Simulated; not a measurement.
# Ag3Sn: do energies and stresses tell the same story?

Method: DFT PBE, scalar-relativistic, plane waves, PAW.

Settings: cutoff 420 eV, Γ-centred mesh 8×6×8 on the computed 8-atom cell, Gaussian smearing of 0.10 eV; no spin polarisation.

Relaxed cell: Pmmn, a = 4.888 Å, b = 6.042 Å, c = 5.261 Å, α = 90.00°, β = 90.00°, γ = 90.00°, 8 atoms in the primitive cell. Whether it is the stable form of this composition wasn't checked.

Energies at zero smearing and pressures from the stress tensor, at volumes with shape and atoms relaxed:
```csv
V (Å³/atom),E − E(first) (meV/atom),P (GPa)
17.091,0.00,14.38
17.674,-43.36,9.63
18.257,-71.03,5.74
18.839,-85.90,2.57
19.422,-90.38,-0.01
20.005,-86.32,-2.14
20.587,-75.24,-3.88
21.364,-51.86,-5.67
```

Q: Check P = −dE/dV between neighbouring volumes, and get the bulk modulus from the pressures alone.

A: With 1 eV/Å³ = 160.2 GPa:
| middle V (Å³/atom) | −ΔE/ΔV (GPa) | mean P (GPa) |
| --- | --- | --- |
| 17.383 | 11.924 | 12.001 |
| 17.965 | 7.608 | 7.682 |
| 18.548 | 4.088 | 4.156 |
| 19.131 | 1.232 | 1.280 |
| 19.713 | -1.116 | -1.077 |
| 20.296 | -3.047 | -3.010 |
| 20.976 | -4.821 | -4.776 |

The two differ by 0.08 GPa at most. The mean of two end pressures misses the average over a step by about ΔV² P″/12, up to 0.08 GPa here; with that taken off 0.02 GPa remains. Around V = 19.422 Å³/atom, the two neighbours give B = −V ΔP/ΔV = 19.422 × 4.71 / 1.165 = 78.6 GPa, against B0 = 78.2 GPa from the Birch–Murnaghan fit of the energies.

Wall time of the runs with 8 atoms in the input, where recorded: PBE fixed-volume relaxation (7 runs), 36 to 51 s each on 2 threads of AMD EPYC 9R45 (Zen 5); PBE single point, 60 s on 2 threads of AMD EPYC 9R45 (Zen 5); PBE cell relaxation, 11 min on 2 threads of Intel Xeon at 2.5 GHz (Skylake/Cascade Lake). Each time covers all that its run computed. The hosts were shared, so the times are rough. The program was a development build.
